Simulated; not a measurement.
Crystal: NiI2.

```xyz
3
Lattice="1.9460 1.1235 6.5447 -1.9460 1.1235 6.5447 0.0000 -2.2470 6.5447" Properties=species:S:1:pos:R:3 pbc="T T T"
I     0.0000    0.0000   14.7255
I     0.0000    0.0000    4.9085
Ni    0.0000    0.0000    0.0000
```

Base run:

| Property | Result |
| --- | --- |
| Program | unnamed code |
| Functional | HSE06 |
| Potentials or basis | built-in PAW |
| Cutoff | 420 eV (not typed: the program's choice for these potentials) |
| k mesh | 6 × 6 × 6 |
| Occupations | fermi-dirac, width 0.05 eV |
| Spin | collinear spin, ferromagnetic start |
| Starting moments | [0.0, 0.0, 1.0] μB |

Its results: band gap on the k mesh 2.03 eV, indirect (least direct gap 2.24 eV); pressure 0.5 GPa; net moment 2.00 μB per cell; site moments I +0.15; Ni +1.56 μB; largest force 0.709 eV/Å.

Task: The run is repeated on the same cell with these changes: functional from HSE06 to PBE0. What comes out?

Result: Band gap on the k mesh 2.74 eV, indirect (least direct gap 2.95 eV); pressure 0.5 GPa; net moment 2.00 μB per cell; site moments I +0.15; Ni +1.56 μB; largest force 0.714 eV/Å.

Caveats: the magnetic or orbital state may not be the lowest; spin-orbit coupling is left out, which moves the levels of the heavy elements; the PAW data sets come from PBE, with cores solved anew for the run's functional, which leaves a small shift of forces and pressure; the thresholds are loose for stress; the k mesh misses the band edges, so the gap on the mesh is wider than the one along the path (some runs).

Wall time of the runs with 3 atoms in the input: PBE0 single point, 78 s; HSE06 band structure, 5.2 min. They ran on one NVIDIA H100 GPU, with 2 threads of AMD EPYC 7R13 (Zen 3). Each time covers all that its run computed. The hosts were shared with other jobs. The program was a development build.
